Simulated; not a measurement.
## Sr3AlO4F, one structure, two calculations

Cell: a Materials Project structure (computed, not necessarily an observed phase), atoms as given.

Space group I4/mcm (No. 140); a = 6.8358, c = 11.2626 Å.

```
site  Wyckoff  site symmetry       x       y       z
 Sr1       8h           m.2m  0.8313  0.3313  0.5000
 Sr5       4a            422  0.0000  0.0000  0.2500
  Al       4b           -42m  0.0000  0.5000  0.2500
   O      16l            ..m  0.8578  0.3578  0.1481
   F       4c          4/m..  0.0000  0.0000  0.5000
```

One atom of each set is listed; the run and its k-mesh use a cell of 18 atoms with edges of 7.42, 7.42, 7.42 Å.

First run. The numbers come from a DFT calculation (PBE, plane waves and PAW, scalar-relativistic, 420 eV cutoff, Γ-centred 4×4×4 k-points, Fermi–Dirac smearing 0.02 eV).

```
site  V_zz (10²¹ V/m²)     η
 Sr1              3.06  0.01
 Sr5              4.78  0.00
  Al             -1.54  0.00
   O             -2.07  0.02
   F              0.68  0.00
```

Second run. The same atoms and settings, except that the functional is r2SCAN and the cutoff is 500 eV.

Q: Given the first result, estimate the second.

A: 

| site | V_zz | η | change of V_zz |
| --- | --- | --- | --- |
| Sr1 | 3.13 | 0.00 | +0.07 |
| Sr5 | 4.88 | 0.00 | +0.10 |
| Al | -1.52 | 0.00 | +0.02 |
| O | -2.16 | 0.12 | -0.09 |
| F | 0.85 | 0.00 | +0.17 |

The largest change of V_zz is on F, from 0.68 to 0.85. In per cent, |V_zz| changes by +2 on Sr, -1 on Al, +4 on O, +25 on F (all sites that start above 0.5).

Without spin–orbit coupling (the program notes it for Sr) the gradients can shift by some per cent, and by up to a factor of two, as the program warns.
For the second run: With these PAW files V_zz is typically within 2 to 3 % of all-electron values, but misses above 10 % occur on Al.

Cost: of two timed runs behind this (inputs of 18 atoms), the shorter took 34 s of wall time and the longer 75 s, on one thread of Arm Neoverse V1. Launch command: `dft run input.yaml --threads 1 --pin off --max-ram 2560MiB --backend cpu --events-out ev --progress --plain --runs-dir out`. The hosts were shared, and the program was a development build.
